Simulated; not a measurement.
InAs under changes of volume

One of the cells (28.529 Å³/atom); the others are scaled copies at fixed shape and fractional positions:

```
In As
1.0
     4.31140    0.00000    0.00000
    -2.15570    3.73378    0.00000
     0.00000    0.00000    7.08879
In As
2 2
Direct
  0.33333 0.66667 0.00059
  0.66667 0.33333 0.50059
  0.33333 0.66667 0.37491
  0.66667 0.33333 0.87491
```

Measurements of this composition are mostly on another form, of space group No. 216.

| Property | Result |
| --- | --- |
| Program | unnamed code |
| Functional | PBE |
| Potentials or basis | built-in PAW earlier set |
| Cutoff | 620 eV |
| Density cutoff | 2480 eV |
| k mesh | 7 × 7 × 4 |
| Occupations | fermi-dirac, width 0.05 eV |
| Spin | no spin polarisation |

| volume (Å³/atom) | energy over the lowest point (meV/atom) | pressure (GPa) | largest force (eV/Å) |
| --- | --- | --- | --- |
| 26.817 | 48.19 | 6.1 | 0.023 |
| 27.387 | 29.37 | 4.5 | 0.019 |
| 27.958 | 15.62 | 3.2 | 0.014 |
| 28.529 | 6.45 | 2.0 | 0.009 |
| 29.099 | ? | ? | ? |
| 29.670 | 0.00 | -0.1 | 0.000 |
| 30.240 | 1.89 | -1.0 | 0.004 |

Question: What does the run at 29.099 Å³/atom give?

Answer: Energy over the lowest point 1.39 meV/atom; pressure 0.9 GPa; largest force 0.004 eV/Å.

Worked out: A Birch-Murnaghan fit of order 3 (a polynomial in V^(-2/3)) to the other rows has its minimum at 29.62 Å³/atom with B0 = V·E''(V) = 48 GPa and B' = 4.7 at fixed shape and positions, which overstates the stiffness. It gives 1.39 meV/atom at 29.099 Å³/atom, against the run's 1.39, and -dE/dV = 0.9 GPa, against 0.9.

Energies are extrapolated to zero smearing.

Timing: 7 timed runs behind this (PBE single point; inputs of 4 atoms) needed 9.1 to 14 s of wall time each (median 9.8 s), on 2 threads of Arm Neoverse V1. Launch command: `dft run input.yaml --threads 2 --pin off --max-ram 5120MiB --backend cpu --events-out ev --progress --plain --runs-dir out`. The hosts were shared, and the program was a development build.
